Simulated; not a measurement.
## Polymorphs of GePt

Theory: DFT PBE, scalar-relativistic, plane waves, PAW. Settings: cutoff 420 eV, Γ-centred meshes spaced at most about 0.3 Å⁻¹, and about 0.25 Å⁻¹ or finer for metals (2π included), Gaussian smearing. No spin polarisation.

Energies over the elements count from the elements' standard structures at the same level, with no fitted energy shifts.

All energies are static (0 K, no zero-point motion). Only the structures computed here compete, so a lower one can exist. These runs have no spin–orbit coupling, which can matter for Pt.

Invented guesses and database cells were relaxed alike, and ends that match in structure were merged. ΔE counts from the first row. Coordination counts Ge atoms around Pt (those within 1.25 times the shortest such distance or 1.15 times the sum of covalent radii). The ends were matched against large subsets of the Crystallography Open Database and the Materials Project, so a missing match doesn't prove that a structure is unreported.

```tsv
#	reached from	type and space group	atoms	Å³/atom	coordination	ΔE (meV/atom)	gap on mesh (eV)	in databases	checks
1	a cell as deposited in COD	MnP, Pnma (No. 62)	8	16.9	Pt 6	0	0.00	COD	no imaginary mode on a 1×2×1 q mesh
2	a cell proposed by chemical analogy	P2_13 (No. 198)	8	16.8	Pt 6	168	0.00	no match	-
3	litharge type (P4/nmm)	anti-litharge, P4/nmm (No. 129)	4	22.6	Pt 4	240	0.00	no match	-
4	PbSe type (Fm-3m)	rock salt, Fm-3m (No. 225)	2	17.7	Pt 6	266	0.00	no match	-
5	CuPt (L1_1) type (R-3m)	CuPt (L1_1), R-3m (No. 166)	2	16.2	Pt 6	292	0.00	no match	-
6	AuCd (B19) type (Pmma)	AuCd (B19), Pmma (No. 51)	4	16.4	Pt 8	335	0.00	no match	-
7	caesium chloride type (Pm-3m)	caesium chloride, Pm-3m (No. 221)	2	16.2	Pt 8	346	0.00	no match	-
8	random cell	P6/mmm (No. 191)	2	17.3	Pt 2	451	0.00	no match	-
9	random cell	P6/mmm (No. 191)	4	21.9	Pt 2	620	0.00	no match	-
```

The lowest: Space group Pnma (No. 62), orthorhombic, a = 5.827 Å, b = 3.745 Å, c = 6.191 Å. Ge has 6 Pt at 2.51–2.70 Å and 2 Ge at 3.07 Å; around Pt lie 6 Ge at 2.51–2.70 Å and 4 Pt at 3.00–3.04 Å. Its energy over the elements is −0.47 eV/atom. It is a structure that the Crystallography Open Database (COD) lists.

```cif
data_structure
_symmetry_space_group_name_H-M 'Pnma'
_symmetry_Int_Tables_number 62
_cell_length_a 5.8271
_cell_length_b 3.7445
_cell_length_c 6.1905
_cell_angle_alpha 90.000
_cell_angle_beta 90.000
_cell_angle_gamma 90.000
_cell_volume 135.08
loop_
_atom_site_label
_atom_site_type_symbol
_atom_site_symmetry_multiplicity
_atom_site_Wyckoff_symbol
_atom_site_fract_x
_atom_site_fract_y
_atom_site_fract_z
_atom_site_occupancy
Ge1 Ge 4 c 0.81323 0.75000 0.58749 1
Pt1 Pt 4 c 0.00178 0.75000 0.19301 1
```

The second: Space group P2_13 (No. 198), cubic, a = 5.123 Å. Around Ge lie 6 Pt at 2.59–2.68 Å, 6 Ge at 3.25 Å and 1 Pt at 3.36 Å; around Pt lie 6 Ge at 2.59–2.68 Å, 6 Pt at 3.29 Å and 1 Ge at 3.36 Å. Counting Ge atoms around Pt, the first and the second both have Pt 6. Cells relaxed within their symmetry can be saddle points.

```xyz
8
Lattice="5.1229 0.0000 0.0000 0.0000 5.1229 0.0000 0.0000 0.0000 5.1229" Properties=species:S:1:pos:R:3 pbc="T T T"
Ge    4.1760    4.1760    4.1760
Ge    3.5084    0.9469    1.6146
Ge    0.9469    1.6146    3.5084
Ge    1.6146    3.5084    0.9469
Pt    0.9930    0.9930    0.9930
Pt    1.5685    4.1299    3.5545
Pt    4.1299    3.5545    1.5685
Pt    3.5545    1.5685    4.1299
```

Some types were kept out of the candidates beforehand, so the set may lack a known form.
